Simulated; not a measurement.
**NbC (Niobocarbide) under changes of volume**

One of the cells (11.158 Å³/atom); the others are scaled copies at fixed shape and fractional positions:

```xyz
2
Lattice="0.0000 2.2346 2.2346 2.2346 0.0000 2.2346 2.2346 2.2346 0.0000" Properties=species:S:1:pos:R:3 pbc="T T T"
Nb    0.0000    0.0000    0.0000
C     2.2346    2.2346    2.2346
```

```yaml
Program: an electronic-structure code
Functional: LDA
Potentials_or_basis: built-in PAW
Cutoff: "420 eV (not typed: the program's choice for these potentials)"
k_mesh: 10 × 10 × 10
Occupations: fermi-dirac, width 0.05 eV
Spin: no spin polarisation
```

| volume (Å³/atom) | energy over the lowest point (meV/atom) | pressure (GPa) |
| --- | --- | --- |
| 10.488 | 11.92 | 11.9 |
| 10.711 | 0.86 | 4.2 |
| 10.934 | 0.00 | -2.8 |
| 11.158 | ? | ? |
| 11.381 | 24.88 | -14.6 |
| 11.604 | 48.83 | -19.7 |
| 11.827 | 79.44 | -24.2 |

Task: What does the run at 11.158 Å³/atom give?

Result: Energy over the lowest point 8.32 meV/atom; pressure -9.0 GPa.

Worked out: A Birch-Murnaghan fit of order 3 (a polynomial in V^(-2/3)) to the other rows has its minimum at 10.84 Å³/atom with B0 = V·E''(V) = 334 GPa and B' = 4.2. It gives 8.33 meV/atom at 11.158 Å³/atom, against the run's 8.32, and -dE/dV = -9.0 GPa, against -9.0.

Energies are extrapolated to zero smearing.

Caveats: the PAW data sets come from PBE, with cores solved anew for the run's functional, which leaves a small shift of forces and pressure.

Time and hardware: 7 timed runs behind this (LDA single point; inputs of 2 atoms) took 0.74 to 1.1 s of wall time each (median 1 s), on one thread of Intel Xeon at 2.3 GHz. Launch command: `dft run input.yaml --threads 1 --pin off --max-ram 3584MiB --backend cpu --events-out ev --progress --plain --runs-dir out`. The hosts were shared, and the program was a development build.
